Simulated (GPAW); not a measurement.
# MgSe (F-43m) in GPAW: single point with LDA

Aim: the single point of MgSe with LDA.

Program: GPAW 26.7.0. These are calculated values, not measurements. Logs are shortened: lines on timing, memory, paths and dates and some standing lists are left out, and cuts for length are marked. The log counts tension as positive stress, the text compression.

### Step 1. The structure

The structure is cubic, space group F-43m (No. 216). The conventional cell has a = 5.938 Å, b = 5.938 Å, c = 5.938 Å, α = 90.00°, β = 90.00°, γ = 90.00°. Around Se (site symmetry -43m) lie 4 Mg at 2.57 Å. Around Mg (site symmetry -43m) lie 4 Se at 2.57 Å.

The cell comes from a database or a generator and needn't be the stable form of this composition.

### Step 2. Single point, LDA

Input file run.py:

```python
from ase.dft.bandgap import bandgap
from ase.io import read, write
from ase.units import GPa
from gpaw import GPAW, PW

atoms = read('POSCAR')

calc = GPAW(mode=PW(600),
            xc='LDA',
            kpts={'size': (6, 6, 6), 'gamma': True},
            occupations={'name': 'fermi-dirac', 'width': 0.05},
            nbands=16,
            maxiter=120,
            txt='gpaw.txt')
atoms.calc = calc
energy = atoms.get_potential_energy()
forces = atoms.get_forces()
stress = atoms.get_stress()
calc.write('gs.gpw')
write('result.traj', atoms)
print(f'Energy: {energy:.6f} eV')
print('Forces (eV/A):')
print(forces.round(4))
print('Stress (GPa):', (stress / GPa).round(3))
print('Fermi level:', round(calc.get_fermi_level(), 4), 'eV')
print(f'Gap: {bandgap(calc)[0]:.4f} eV, direct: {bandgap(calc, direct=True)[0]:.4f} eV')
```

Input file POSCAR:

```
MgSe
1.0
    0.0000000000      2.9689276942      2.9689276942
    2.9689276942      0.0000000000      2.9689276942
    2.9689276942      2.9689276942      0.0000000000
Se Mg
1 1
Direct
    0.7500000000      0.7500000000      0.7500000000
    0.0000000000      0.0000000000      0.0000000000
```

Potentials or basis: the program's PAW data sets (release 1.2.1) made for this functional, pw.

On the command line:

```console
$ OMP_NUM_THREADS=1 python run.py
```

gpaw.txt:

```text
__  _  _
 | _ |_)|_||  |
 |__||  | ||/\| - 26.7.0

Input parameters:
  mode=PW(ecut=600.0),
  kpts=MonkhorstPack(size=(6, 6, 6), gamma=True),
  maxiter=120,
  nbands=16,
  occupations=Occupations(name='fermi-dirac', width=0.05),
  xc=XC(name='LDA')

Diagonalizing LCAO Hamiltonian
Converting LCAO to pw mode

                     Se

       Mg

Atoms  # Å, Bohr magnetons
|   | symbol |        x |        y |        z |    initial magnetic moments |
|---|--------|----------|----------|----------|-----------------------------|
| 0 |     Se | 4.453392 | 4.453392 | 4.453392 | ( 0.0000,  0.0000,  0.0000) |
| 1 |     Mg | 0.000000 | 0.000000 | 0.000000 | ( 0.0000,  0.0000,  0.0000) |

Unit cell  # Å
| periodic |        x |        y |        z |  lengths |    angles |
|----------|----------|----------|----------|----------|-----------|
|      yes | 0.000000 | 2.968928 | 2.968928 | 4.198698 | 60.000000 |
|      yes | 2.968928 | 0.000000 | 2.968928 | 4.198698 | 60.000000 |
|      yes | 2.968928 | 2.968928 | 0.000000 | 4.198698 | 60.000000 |

Number of symmetries: 24
Symmetry operations  # r_c * U_cc + t_c -> r_c
|    | kind |            matrix            |
|----|------|------------------------------|
|  0 |  E   |  1, 0, 0,  0, 1, 0,  0, 0, 1 |
|  1 |  σ   |  1, 0, 0,  0, 0, 1,  0, 1, 0 |
|  2 |  σ   |  1, 0,-1,  0, 1,-1,  0, 0,-1 |
|  3 |  C3  |  1, 0,-1,  0, 0,-1,  0, 1,-1 |
|  4 |  C3  |  1,-1, 0,  0,-1, 1,  0,-1, 0 |
|  5 |  σ   |  1,-1, 0,  0,-1, 0,  0,-1, 1 |
|  6 |  σ   |  0, 1, 0,  1, 0, 0,  0, 0, 1 |
|  7 |  C3  |  0, 1, 0,  0, 0, 1,  1, 0, 0 |
|  8 |  C2  |  0, 1,-1,  1, 0,-1,  0, 0,-1 |
|  9 |  S4  |  0, 1,-1,  0, 0,-1,  1, 0,-1 |
| 10 |  C3  |  0, 0, 1,  1, 0, 0,  0, 1, 0 |
| 11 |  σ   |  0, 0, 1,  0, 1, 0,  1, 0, 0 |
| 12 |  S4  |  0, 0,-1,  1, 0,-1,  0, 1,-1 |
| 13 |  C3  |  0, 0,-1,  0, 1,-1,  1, 0,-1 |
| 14 |  S4  |  0,-1, 1,  1,-1, 0,  0,-1, 0 |
| 15 |  C2  |  0,-1, 1,  0,-1, 0,  1,-1, 0 |
| 16 |  C3  |  0,-1, 0,  1,-1, 0,  0,-1, 1 |
| 17 |  S4  |  0,-1, 0,  0,-1, 1,  1,-1, 0 |
| 18 |  S4  | -1, 1, 0, -1, 0, 1, -1, 0, 0 |
| 19 |  C3  | -1, 1, 0, -1, 0, 0, -1, 0, 1 |
| 20 |  C3  | -1, 0, 1, -1, 1, 0, -1, 0, 0 |
| 21 |  S4  | -1, 0, 1, -1, 0, 0, -1, 1, 0 |
| 22 |  σ   | -1, 0, 0, -1, 1, 0, -1, 0, 1 |
| 23 |  C2  | -1, 0, 0, -1, 0, 1, -1, 1, 0 |

BZ-sampling:
  Number of BZ points: 216
  Number of IBZ points: 16

  Monkhorst-Pack size: [6, 6, 6]
  Monkhorst-Pack shift: [0.08333333333333333, 0.08333333333333333, 0.08333333333333333]

K-points  # in reciprocal-cell coordinates
|     |                                coordinates |     weight |
|-----|--------------------------------------------|------------|
|   0 | (  0.00000000,   0.00000000,   0.00000000) | 0.00462963 |
|   1 | (  0.16666667,   0.16666667,   0.00000000) | 0.02777778 |
|   2 | (  0.16666667,   0.16666667,   0.16666667) | 0.03703704 |
|   3 | (  0.33333333,   0.16666667,   0.16666667) | 0.05555556 |
|   4 | (  0.33333333,   0.33333333,  -0.33333333) | 0.05555556 |
|   5 | (  0.33333333,   0.33333333,   0.00000000) | 0.02777778 |
|   6 | (  0.33333333,   0.33333333,   0.16666667) | 0.11111111 |
|   7 | (  0.33333333,   0.33333333,   0.33333333) | 0.03703704 |
|   8 | (  0.50000000,   0.33333333,  -0.33333333) | 0.11111111 |
|   9 | (  0.50000000,   0.33333333,  -0.16666667) | 0.05555556 |
| ... |                                            |            |
|  15 | (  0.50000000,   0.50000000,   0.50000000) | 0.01851852 |

Plane wave coefficients: 1807
Cutoff: 600.0 eV

Spin-components: 1 (collinear spins)
Bands:           16
Projectors:      10
Spin-degeneracy: 2
Datatype:        complex128

Parallelization:
  kpt:    1
  domain: 1
  band:   1

Density:
  Valence electrons: 16.0
  Components: 1
  Grid points: [24 24 24]
  Charge: 0.0  # |e|

Potential:
  Grid points: [24 24 24]

species:
  Se:
    name:    Selenium
    Z:       34.0
    valence: 6
    core:    28
    charge:  0.0  # [|e|]
    compensation charges:
      type: gauss
      rc: 0.27  # [Å]
      lmax: 2
    cutoffs:
      filter: 1.77  # [Å]
      core: 2.67  # [Å]
    projectors
    | kind |    occ | energy [eV] | rcut [Å] |
    |------|--------|-------------|----------|
    |   4s |  2.000 |     -17.472 |    0.847 |
    |   4p |  4.000 |      -6.656 |    1.005 |
    |    s |        |       9.739 |    0.847 |
    |    p |        |      20.555 |    1.005 |
    |    d |        |       0.000 |    0.847 |

    Using partial waves for Se as LCAO basis

  Mg:
    name:    Magnesium
    Z:       12.0
    valence: 10
    core:    2
    charge:  0.0  # [|e|]
    compensation charges:
      type: gauss
      rc: 0.33  # [Å]
      lmax: 2
    cutoffs:
      filter: 1.86  # [Å]
      core: 0.54  # [Å]
    projectors
    | kind |    occ | energy [eV] | rcut [Å] |
    |------|--------|-------------|----------|
    |   2s |  2.000 |     -79.291 |    1.090 |
    |   3s |  2.000 |      -4.782 |    1.090 |
    |   2p |  6.000 |     -46.725 |    1.085 |
    |   3p |  0.000 |      -1.374 |    1.085 |
    |    d |        |       0.000 |    1.037 |

    Using partial waves for Mg as LCAO basis

Reference energy: -71444.403657  # eV

eigensolver:
  PPCG
  Converge bands: occupied
  niter=2

density mixing:
  MSR1-Mixer
  Pratt-step length: 0.05
  Maximum mixing coefficient: 0.75
  Old densities: 10
  SVD Regularization: 0.005
  Good broyden scale: 1.0
  Trust region scale: 1.0
  Backstep threshold: 4.0
  History deletion threshold: 6.0
  Fourier metric: weight=20.0, sigma=0.015

occupation numbers:
  Fermi-Dirac:
    width: 0.0500  # eV

poisson solver:
  ecut: 4800.0  # eV

xc functional:
  name: None

convergence criteria:
- Maximum [total energy] change in last 3 cyles: 0.0005 eV / valence electron
- Maximum integral of absolute [dens]ity change: 0.0001 electrons / valence electron
- Maximum integral of absolute [eigenst]ate change: 4e-08 eV^2 / valence electron
maximum number of iterations: 120

SCF iterations
|iter     | |      energy | eigst |  dens |
|---------|-|-------------|-------|-------|
|iter:   1| |   -8.849790 | -0.05 |       |
|iter:   2| |   -8.787960 | -2.16 | -1.12 |
|iter:   3| |   -8.527744 | -1.91 | -1.15 |
|iter:   4| |   -8.526972 | -3.43 | -1.80 |
|iter:   5| |   -8.526976c| -4.24 | -2.26 |
|iter:   6| |   -8.526980c| -5.77 | -3.40 |
|iter:   7| |   -8.526981c| -6.84 | -3.83 |
|iter:   8| |   -8.526981c| -7.68c| -4.86c|

Converged in 8 steps
Energy contributions relative to reference atoms: (reference = -71444.403657)

Energy contributions:
  Kinetic:           9.356259
  Coulomb:          -8.513960
  Zero:             -0.076230
  External:          0.000000
  Xc:               -9.293050
  Entropy:          -0.000000
  Spinorbit:         0.000000
  ----------------------------
  Free energy:      -8.526981
  Extrapolated:     -8.526981

dipole moment: (-5.387985, -5.387985, -5.387985)  # |e|*Ang

Fermi level: 2.782
Eigenvalues  # (at kpt = [0.000, 0.000, 0.000])
| band index |      eig [eV] | occ [0-2] |
|------------|---------------|-----------|
|          0 |       -71.988 |     2.000 |
|          1 |       -39.436 |     2.000 |
|          2 |       -39.436 |     2.000 |
|          3 |       -39.436 |     2.000 |
|          4 |        -9.890 |     2.000 |
|          5 |         1.787 |     2.000 |
[... 8 lines left out ...]
|         14 |        13.242 |     0.000 |
|         15 |        14.172 |     0.000 |

Gap: 2.410 eV
Transition (v -> c):
  (s=0, k=0, n=7, [0.00, 0.00, 0.00]) -> (s=0, k=0, n=8, [0.00, 0.00, 0.00])
No difference between direct/indirect transitions

Forces  # eV/Ang
|       x |        y |        z |
|---------|----------|----------|
| 0.00000 | -0.00000 | -0.00000 |  # Se   0
| 0.00000 | -0.00000 | -0.00000 |  # Mg   1

Stress tensor  # eV/Ang^3
|         x |         y |         z |
|-----------|-----------|-----------|
|  0.009926 | -0.000000 | -0.000000 |
| -0.000000 |  0.009926 | -0.000000 |
| -0.000000 | -0.000000 |  0.009926 |

# Writing to gs.gpw (mode='')
```

It took 6.3 s on 1 thread of Arm Neoverse V2, shared host; peak memory 0.14 GiB.

Results:

```
Free energy            : -8.5270 eV
Pressure               : -1.6 GPa
Band gap on the k mesh : 2.41 eV, direct
```

Caveat: the cutoff is short for stress and forces, so pressures can be off by a GPa or more. A hybrid or GW would open this gap; LDA tends to underestimate it.
